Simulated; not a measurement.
**CH₃Cl on several surfaces: where does it stick?**

Plane-wave DFT, PBE+D3(BJ), scalar-relativistic PAW potentials, cutoff 420 eV, no spin-orbit coupling; no spin polarisation. One CH₃Cl on the relaxed slab of each surface, relaxed from 2 starts; the lowest end is kept. E_ads counts from the clean slab and the free molecule, negative is bound, no zero-point or thermal terms.

| surface | area per molecule (Å²) | slab thickness (Å) |
| --- | --- | --- |
| Au (Fm-3m)(111), top plane Au | 29 | 4.7 |
| Ir (Fm-3m)(111), top plane Ir | 26 | 4.4 |
| Ta (Im-3m)(100), top plane Ta | 43 | 4.9 |

**Question.** Order the surfaces by binding, and say what becomes of the molecule.

**Answer.**
| surface | E_ads (eV) | ends as | lowest atom over the slab (Å) |
| --- | --- | --- | --- |
| Ta (Im-3m)(100), top plane Ta | -0.95 | one piece | 1.97 |
| Ir (Fm-3m)(111), top plane Ir | -0.57 | one piece | 2.66 |
| Au (Fm-3m)(111), top plane Au | -0.41 | one piece | 2.82 |

**Question.** What does that mean for selective growth or etching at 600 K?

**Answer.** Where it stays in one piece the residence time is τ = 10⁻¹³ s × exp(−E_ads/k_BT): Ta (Im-3m)(100), top plane Ta 10^-5 s, Ir (Fm-3m)(111), top plane Ir 10^-8 s, Au (Fm-3m)(111), top plane Au 10^-10 s. The spread of 0.54 eV between the strongest and the weakest surface is 10 k_BT, which favours Ta (Im-3m)(100), top plane Ta. Selectivity in a process also hangs on barriers, coverage, defects and the groups that really cover the surface; few starts were tried, so lower ends can exist.

Spin-orbit coupling, left out, matters for the members with heavy elements. Slabs are thin, meshes coarse (errors of a tenth or two of an eV), and their faces ideal or simply closed, not reconstructed as in a reactor.

Cost: about 320 core-minutes for the runs cited, on Arm Neoverse V1, Intel Xeon Platinum 8259CL (Skylake/Cascade Lake) (shared hosts).